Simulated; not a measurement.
# LiScS$_{2}$: what symmetry allows forces and stress to be

```xyz
4
Lattice="1.8279 1.0554 5.4471 -1.8279 1.0554 5.4471 0.0000 -2.1107 5.4471" Properties=species:S:1:pos:R:3 pbc="T T T"
Li    0.0000    0.0000    0.0000
Sc    0.0000    0.0000    8.1707
S     0.0000    0.0000   12.6198
S     0.0000    0.0000    3.7216
```

Level of theory: DFT PBE, scalar-relativistic, plane waves, PAW.

Settings: cutoff 420 eV, Γ-centred mesh 9×9×9 on the computed 4-atom cell, Gaussian smearing of 0.02 eV; no spin polarisation.

This distorted cell has space group R-3m, with 12 operations.

Problem. Without a calculation: in which directions can each atom feel a force?

Solution. A force must be left unchanged by every operation that keeps its atom in place, so it lies in the space that those operations leave fixed. Atoms that the group maps onto each other feel forces of one size.
```
atom site symmetry operations at the site equivalent to atom allowed force (Cartesian)
 Li1            -3m                      12                   1                       none
 Sc2            -3m                      12                   2                       none
  S3             3m                       6                   3   along (0.00, 0.00, 1.00)
  S4             3m                       6                   3   along (0.00, 0.00, 1.00)
```

That leaves 1 independent force component of 12. A relaxation in this cell that keeps the symmetry moves the atoms in these directions alone.

Problem. And the stress tensor?

Solution. It must be invariant under the point group, which leaves 2 independent components: yz, xz, xy vanish; xx = yy.

Problem. Do the computed values obey this?

Solution. Yes. Forces (eV/Å):
```
Li1  0.000  0.000  0.000
Sc2  0.000  0.000  0.000
S3   0.000  0.000 -5.307
S4   0.000  0.000  5.307
```

Stress (GPa, compression positive, xx yy zz yz xz xy): 30.39 30.39 25.63 0.00 0.00 0.00. The program imposes the same operations on density, forces and stress, so this confirms the analysis and is no independent test of the calculation.

Time and hardware: the PBE single point behind this (4 atoms in its input) took 4.8 s of wall time on one thread (processor not recorded). The program was a development build.
